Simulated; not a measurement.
# LaSe2 (P4/nmm) in the unnamed code: convergence with wavefunction cutoff

Aim: find how far wavefunction cutoff must go before the results for LaSe2 settle, at LDA+U. This setting moves, with any that are tied to it; all else stays.

All numbers are computed with the unnamed code; they aren't measurements. Logs are shortened: lines on timing, memory, paths and dates and some standing lists are left out, and cuts for length are marked.

## (1) Starting point

The structure is tetragonal, space group P4/nmm (No. 129). The conventional cell has a = 4.225 Å, b = 4.225 Å, c = 8.695 Å, α = 90.00°, β = 90.00°, γ = 90.00°. La (site symmetry 4mm) is surrounded by 9 Se at 3.09 to 3.19 Å. Se (site symmetry -4m2) is surrounded by 4 Se at 2.99 Å and 4 La at 3.19 Å. Se (site symmetry 4mm) is surrounded by 5 La at 3.09 to 3.12 Å.

The cell comes from a database or a generator and needn't be the stable form of this composition.

## (2) With wavefunction cutoff 400 eV

File input.yaml:

```yaml
crystal:
  lattice:
    - [4.22501545, 0.0, 0.0]
    - [0.0, 4.22501545, 0.0]
    - [0.0, 0.0, 8.69487244]
  atoms:
    - { symbol: La, position: [0.5, 0.0, 0.27528937] }
    - { symbol: La, position: [0.0, 0.5, 0.72471063] }
    - { symbol: Se, position: [0.5, 0.5, 0.0] }
    - { symbol: Se, position: [0.0, 0.0, 0.0] }
    - { symbol: Se, position: [0.5, 0.0, 0.6343623] }
    - { symbol: Se, position: [0.0, 0.5, 0.3656377] }
hamiltonian:
  xc: lda
  pseudopotentials: { kind: paw, source: jth, xc_functional: pbe }
  hubbard: { sites: [{ species: La, l: f, u_eff: 5.0 }] }
kpoints:
  mp_grid: { grid: [5, 5, 3] }
scf:
  occupations: { method: gaussian, width: 0.05 }
output:
  forces: true
  stress: true
  eigenvalues: true
basis:
  ecutwfc: "400 eV"
```

Potentials or basis: JTH PAW.

Started as:

```bash
$ dft run input.yaml --threads 2 --pin off --max-ram 5632MiB --backend cpu --events-out ev --progress --plain --runs-dir out
```

It took 2.9 s on 2 threads of Arm Neoverse V1, shared host; peak memory 0.43 GiB.

Results:

```yaml
Free_energy: -22093.2705 eV
Pressure: -3.5 GPa
Largest_force: 0.031 eV/Å
Band_gap_on_the_k_mesh: none (metal or under the smearing width)
```

## (3) With wavefunction cutoff 500 eV

Edit input.yaml of step 2 so:

```diff
@@ -25,2 +25,2 @@
 basis:
-  ecutwfc: "400 eV"
+  ecutwfc: "500 eV"
```

Potentials or basis: JTH PAW.

Started as:

```bash
$ dft run input.yaml --threads 2 --pin off --max-ram 5632MiB --backend cpu --events-out ev --progress --plain --runs-dir out
```

Wall time 3.4 s (2 threads of Arm Neoverse V1, shared host); peak memory 0.5 GiB.

Results:

| Item | Value |
| --- | --- |
| Free energy | -22093.2781 eV |
| Pressure | -3.5 GPa |
| Largest force | 0.030 eV/Å |
| Band gap on the k mesh | none (metal or under the smearing width) |

## (4) With wavefunction cutoff 600 eV

Edit input.yaml of step 3 so:

```diff
@@ -25,2 +25,2 @@
 basis:
-  ecutwfc: "500 eV"
+  ecutwfc: "600 eV"
```

Started as:

```bash
$ dft run input.yaml --threads 2 --pin off --max-ram 5632MiB --backend cpu --events-out ev --progress --plain --runs-dir out
```

Run time: 4.4 s. Hardware: 2 threads of Arm Neoverse V1, shared host; peak memory 0.58 GiB.

What came out:

```yaml
Free_energy: -22093.2837 eV
Pressure: -3.5 GPa
Largest_force: 0.031 eV/Å
Band_gap_on_the_k_mesh: none (metal or under the smearing width)
```

## (5) With wavefunction cutoff 700 eV

Edit input.yaml of step 4 so:

```diff
@@ -25,2 +25,2 @@
 basis:
-  ecutwfc: "600 eV"
+  ecutwfc: "700 eV"
```

Started as:

```bash
$ dft run input.yaml --threads 2 --pin off --max-ram 5632MiB --backend cpu --events-out ev --progress --plain --runs-dir out
```

Run time: 5.5 s. Hardware: 2 threads of Arm Neoverse V1, shared host; peak memory 0.65 GiB.

What came out:

```
Free energy            : -22093.2855 eV
Pressure               : -3.5 GPa
Largest force          : 0.030 eV/Å
Band gap on the k mesh : none (metal or under the smearing width)
```

## (6) With wavefunction cutoff 850 eV

Edit input.yaml of step 5 so:

```diff
@@ -25,2 +25,2 @@
 basis:
-  ecutwfc: "700 eV"
+  ecutwfc: "850 eV"
```

Potentials or basis: JTH PAW.

Started as:

```bash
$ dft run input.yaml --threads 2 --pin off --max-ram 5632MiB --backend cpu --events-out ev --progress --plain --runs-dir out
```

Run time: 7.8 s. Hardware: 2 threads of Arm Neoverse V1, shared host; peak memory 0.78 GiB.

Results (log left out):

```yaml
Free_energy: -22093.2865 eV
Pressure: -3.5 GPa
Largest_force: 0.030 eV/Å
Band_gap_on_the_k_mesh: none (metal or under the smearing width)
```

## (7) With wavefunction cutoff 1000 eV

Edit input.yaml of step 6 so:

```diff
@@ -25,2 +25,2 @@
 basis:
-  ecutwfc: "850 eV"
+  ecutwfc: "1000 eV"
```

Started as:

```bash
$ dft run input.yaml --threads 2 --pin off --max-ram 5632MiB --backend cpu --events-out ev --progress --plain --runs-dir out
```

Run time: 9.2 s. Hardware: 2 threads of Arm Neoverse V1, shared host; peak memory 0.93 GiB.

Results (log left out):

```yaml
Free_energy: -22093.2874 eV
Pressure: -3.5 GPa
Largest_force: 0.030 eV/Å
Band_gap_on_the_k_mesh: none (metal or under the smearing width)
```

## (8) With wavefunction cutoff 1200 eV

Edit input.yaml of step 7 so:

```diff
@@ -25,2 +25,2 @@
 basis:
-  ecutwfc: "1000 eV"
+  ecutwfc: "1200 eV"
```

Started as:

```bash
$ dft run input.yaml --threads 2 --pin off --max-ram 5632MiB --backend cpu --events-out ev --progress --plain --runs-dir out
```

It took 11 s on 2 threads of Arm Neoverse V1, shared host; peak memory 1.1 GiB.

The run converged. Its results:

| Quantity | Value |
| --- | --- |
| Free energy | -22093.2880 eV |
| Pressure | -3.5 GPa |
| Largest force | 0.030 eV/Å |
| Band gap on the k mesh | none (metal or under the smearing width) |

## (9) With wavefunction cutoff 1400 eV

Edit input.yaml of step 8 so:

```diff
@@ -25,2 +25,2 @@
 basis:
-  ecutwfc: "1200 eV"
+  ecutwfc: "1400 eV"
```

Potentials or basis: JTH PAW.

Started as:

```bash
$ dft run input.yaml --threads 2 --pin off --max-ram 5632MiB --backend cpu --events-out ev --progress --plain --runs-dir out
```

Run time: 16 s. Hardware: 2 threads of Arm Neoverse V1, shared host; peak memory 1.3 GiB.

It converged, with:

```yaml
Free_energy: -22093.2885 eV
Pressure: -3.5 GPa
Largest_force: 0.030 eV/Å
Band_gap_on_the_k_mesh: none (metal or under the smearing width)
```

## (10) With wavefunction cutoff 1700 eV

Edit input.yaml of step 9 so:

```diff
@@ -25,2 +25,2 @@
 basis:
-  ecutwfc: "1400 eV"
+  ecutwfc: "1700 eV"
```

Potentials or basis: JTH PAW.

Started as:

```bash
$ dft run input.yaml --threads 2 --pin off --max-ram 5632MiB --backend cpu --events-out ev --progress --plain --runs-dir out
```

The program printed:

```text
Warning: the checks of this La dataset prove no rule for summing its radial tables, as where they were carried onto another mesh than they were made on, and Gregory's rule is taken, under which a leading mesh point left out moves its sums only by what lay on the interval it spanned. That does not make them correct, and they differ from Quantum ESPRESSO's on this file; a re-export a fraction of a mesh step off can move them. hamiltonian.pseudopotentials.radial_quadrature: simpson_from_first_knot sums it by `pw.x`'s rule; on a PAW file no value gives `pw.x`'s numbers. What more to know: hamiltonian.pseudopotentials.radial_quadrature, in the input reference
Warning: the checks of this Se dataset prove no rule for summing its radial tables, as where they were carried onto another mesh than they were made on, and Gregory's rule is taken, under which a leading mesh point left out moves its sums only by what lay on the interval it spanned. That does not make them correct, and they differ from Quantum ESPRESSO's on this file; a re-export a fraction of a mesh step off can move them. hamiltonian.pseudopotentials.radial_quadrature: simpson_from_first_knot sums it by `pw.x`'s rule; on a PAW file no value gives `pw.x`'s numbers. What more to know: hamiltonian.pseudopotentials.radial_quadrature, in the input reference
Warning: RAYON_NUM_THREADS=2 ignored (pool sized by the plan → 2); use --threads N
La: projections on atomic orbitals take those of the free atom [Kr 4d10] 4f0 5s2 5p6 5d1 6s2, of charge +0.00 (hamiltonian.pseudopotentials.projection_atoms); the dataset's partial waves leave at most 1.2e-6 of an orbital's norm unspanned inside its sphere
Se: projections on atomic orbitals take those of the free atom [Ar 3d10] 4s2 4p4, of charge +0.00 (hamiltonian.pseudopotentials.projection_atoms); the dataset's partial waves leave at most 6.4e-8 of an orbital's norm unspanned inside its sphere
Engine: dft, aarch64-unknown-linux-gnu
Pseudopotentials: kind: paw
Pseudopotential: La, paw, valence charge 11, recommended cutoff 840 eV (normal), La.paw
Pseudopotential: Se, paw, valence charge 6, recommended cutoff 270 eV (normal), Se.paw
Functional definition: SPW92
  exchange = slater_x
  correlation = pw_c
Crystal: 6 atoms, lattice volume = 155.210 Å³
Basis set: ecut = 1700 eV, 24723 PW (Γ)
Bands: 29, of which v1, the nominal top of the filled ones, is band 23 counted from 1 (22 counted from 0)
Symmetry: 16 space group operations
Space group: P4/nmm (ITA 129), of the structure as read, at distance tolerance 5.4e-5 Å
k-points: 12 of 75
Non-local potential: La, projectors of the file, l = 0: 2, l = 1: 2, l = 2: 2, l = 3: 2
Non-local potential: Se, projectors of the file, l = 0: 2, l = 1: 2
PAW form: soft (Blöchl's): semilocal exchange-correlation on the pseudo side does not see the compensation charge
PAW frozen core: La, regenerated for the run's functional, and the local potential with it (the file was generated under x = pbe(κ = 0.804, μ = 0.2195149727645171), c = pbe(β = 0.06672455060314922))
PAW one-centre angular grid: La, 590 points (default); XC on 64 Gauss nodes
PAW one-centre angular grid: Se, 110 points (default); XC on 64 Gauss nodes
Initial density: superposition of atomic densities (chi_scale 0.1, normalization cell, long waves of neutral atoms under a Hubbard term (reshape's long-wave potential 0.19 eV rms, cloud 3.27 Å wide))
Initial wavefunctions: pseudopotential atomic-orbital guess
Functional: x = slater, c = lda
SCF iter   1: F=—  HF=-22095.590646 eV  |F-HF|=—  |Δ(HF+E_count)|=         —  Δρ=3.95e-2  dr2=1.15e1  ethr=3.10e-3  ⟨swp⟩=7.3  Hψ=2285  notcnv=0
preconditioner: auto → Resta (q_TF=auto, 2.228 Å⁻¹)  ε∞=4.4  [insulator: Δε(μ)=0.167 eV  Ē_g=10.529 eV  σ=0.050 eV  W_gap=0.98  n_scr=38 (ndim 8)  ℏωp=19.3 eV  f_vac=0.000  D(μ)=0.32/eV (n_scr^D=0)  ε∞_Penn≈4.4]
SCF iter   2: F=—  HF=-22093.405328 eV  |F-HF|=—  |Δ(HF+E_count)|=    2.19e0  Δρ=1.17e-2  dr2=3.13e-1  ethr=3.10e-3  ⟨swp⟩=6.8  Hψ=1574  notcnv=0  defer=17
SCF iter   3: F=—  HF=-22093.314572 eV  |F-HF|=—  |Δ(HF+E_count)|=   9.08e-2  Δρ=6.02e-3  dr2=7.61e-2  ethr=6.80e-4  ⟨swp⟩=4.4  Hψ=699  notcnv=0  defer=16
SCF iter   4: F=—  HF=-22093.289191 eV  |F-HF|=—  |Δ(HF+E_count)|=   2.54e-2  Δρ=8.79e-4  dr2=2.14e-3  ethr=1.65e-4  ⟨swp⟩=4.0  Hψ=657  notcnv=0  defer=16
SCF iter   5: F=—  HF=-22093.288958 eV  |F-HF|=—  |Δ(HF+E_count)|=   2.33e-4  Δρ=2.04e-4  dr2=8.69e-5  ethr=4.65e-6  ⟨swp⟩=2.7  Hψ=473  notcnv=0  defer=16
SCF iter   6: F=—  HF=-22093.288921 eV  |F-HF|=—  |Δ(HF+E_count)|=   3.65e-5  Δρ=5.55e-5  dr2=7.38e-6  ethr=1.89e-7  ⟨swp⟩=2.3  Hψ=527  notcnv=0  defer=16
SCF iter   7: F=—  HF=-22093.288921 eV  |F-HF|=—  |Δ(HF+E_count)|=   3.79e-8  Δρ=1.57e-5  dr2=6.15e-7  ethr=1.61e-8  ⟨swp⟩=2.8  Hψ=516  notcnv=0  defer=16
SCF iter   8: F=-22093.288921 eV  HF=-22093.288921 eV  |F-HF|=1.58e-9  |Δ(HF+E_count)|=   9.10e-8  Δρ=2.86e-6  dr2=1.66e-8  ethr=2.17e-10  ⟨swp⟩=21.9  Hψ=2622  notcnv=0
SCF 1 converged in 8 iterations: F = -22093.288921 eV  dr2 = 1.66e-8
SCF converged after 8 iterations
Free energy (F): -22093.288921 eV
Harris-Foulkes:  -22093.288921 eV  (|F-HF|=1.58e-9)
Internal energy: -22093.284647 eV  (E = F + TS)
E sigma→0 (E₀):  -22093.286784 eV
Entropy (-TS):   -0.004275 eV (-0.712 meV/atom)
Fermi energy:    9.247011 eV
--- Per-component energies (eV) ---
  E_band       = -71.522161
  E_kinetic    = 908.300421
  E_local      = -583.653796  (includes V_loc(G=0)·N_el)
  E_nonlocal   = -163.592883
  E_hartree    = 271.759128
  E_xc         = -1253.090705
  E_vxc        = -862.759508  (∫ρ·V_xc dr)
  E_hubbard    = 0.546769  (on-site DFT+U / exact-exchange correction)
  E_vhub       = 0.541886  (the Hubbard potential's part of the band-sum identity)
  E_paw        = -18699.503772  (= ΣΔE_a)
  E_vpaw       = 86.122859  (= ΣTr[D̂ρ^β])
  E_aug_tail   = 0.000004  (compensation charges beyond the density's cutoff)
  E_ewald      = -2574.670001
  E_core_change = 0.620188  (= ΣΔE_core)
  E_smearing   = -0.004275  (= −TS)
  E_closure    = 0.000000  (closes the sum)
  Σ components = -22093.288921   (vs F -22093.288921, Δ=0.00e0)
--- Forces (eV/Å), atoms counted from 1 ---
  atom   1  La     0.00000000     0.00000000    -0.03043043
  atom   2  La     0.00000000     0.00000000     0.03043043
  atom   3  Se     0.00000000     0.00000000    -0.00000000
  atom   4  Se     0.00000000     0.00000000    -0.00000000
  atom   5  Se     0.00000000     0.00000000    -0.01077868
  atom   6  Se     0.00000000     0.00000000     0.01077868
  max |Σ_I F_I| component: 1.73e-18 eV/Å
--- Stress (GPa, compression-positive) ---
       -3.509734       0.000000       0.000000
        0.000000      -3.509734       0.000000
        0.000000       0.000000      -3.374083
  P = ⅓ Tr σ = -3.4645 GPa (-34.645 kbar)
--- Band table (eV; the first three rows and the last of 12) ---
  k-point 0: bands = ["-23.9055", "-23.8981", "-7.9334", "-7.5083", "-7.4267", "-7.4267", "-7.3981", "-7.3981", "-4.9680", "-3.1634", "-3.0629", "-2.1301", "4.8124", "4.9580", "4.9580", "5.7648", "6.8244", "6.9977", "6.9977", "8.0414", "8.0414", "8.6913", "9.0281", "10.0586", "10.0586", "11.0506", "11.1779", "11.6129", "11.9541"]
  k-point 1: bands = ["-23.9044", "-23.8991", "-7.8492", "-7.6256", "-7.4217", "-7.4217", "-7.4031", "-7.4031", "-4.8435", "-3.3364", "-3.0104", "-2.1301", "4.8683", "4.9693", "4.9693", "6.1385", "6.7760", "6.9485", "6.9485", "7.8508", "8.0811", "8.0811", "9.3387", "10.1162", "10.1162", "10.7285", "11.5010", "11.6718", "11.8786"]
  k-point 2: bands = ["-23.8985", "-23.8924", "-7.8543", "-7.6093", "-7.5985", "-7.5056", "-7.4076", "-7.3844", "-4.7053", "-3.0264", "-2.8854", "-2.4938", "4.6216", "5.2462", "5.3346", "5.9473", "6.4565", "6.7078", "6.7408", "7.3626", "7.4600", "8.5744", "9.1722", "9.1983", "9.9752", "10.9629", "11.1647", "11.7775", "11.9530"]
  k-point 11: bands = ["-23.8702", "-23.8697", "-7.7556", "-7.7112", "-7.7037", "-7.6610", "-7.5275", "-7.5074", "-3.7105", "-3.4382", "-3.0454", "-3.0139", "3.5962", "4.0113", "5.6156", "5.7368", "6.0140", "6.3191", "7.0377", "7.1892", "7.2609", "7.4798", "10.2581", "11.0742", "11.7203", "11.8966", "12.0612", "12.4036", "12.8533"]
Occupation matrices written to <dir>
```

It took 19 s on 2 threads of Arm Neoverse V1, shared host; peak memory 1.7 GiB.

Results:

```yaml
Free_energy: -22093.2889 eV
Pressure: -3.5 GPa
Largest_force: 0.030 eV/Å
Band_gap_on_the_k_mesh: none (metal or under the smearing width)
```

## (11) Summary

| wavefunction cutoff | energy less the tightest run, at zero smearing (meV/atom) | SCF cycles | CPU time (s) | peak memory (GiB) |
| --- | --- | --- | --- | --- |
| 400 eV | 3.07 | 8 | 5.6 | 0.43 |
| 500 eV | 1.80 | 8 | 6.6 | 0.5 |
| 600 eV | 0.86 | 8 | 8.6 | 0.58 |
| 700 eV | 0.57 | 8 | 11 | 0.65 |
| 850 eV | 0.40 | 8 | 15 | 0.78 |
| 1000 eV | 0.25 | 8 | 18 | 0.93 |
| 1200 eV | 0.15 | 8 | 22 | 1.1 |
| 1400 eV | 0.08 | 8 | 30 | 1.3 |
| 1700 eV | 0.00 | 8 | 38 | 1.7 |

Against the tightest run, the energy stays within 1 meV/atom from 600 eV on. The tightest run that finished is the yardstick and may itself not be fully converged.

Caveats: the magnetic or orbital state may not be the lowest; U without spin polarisation on a metal has little footing.
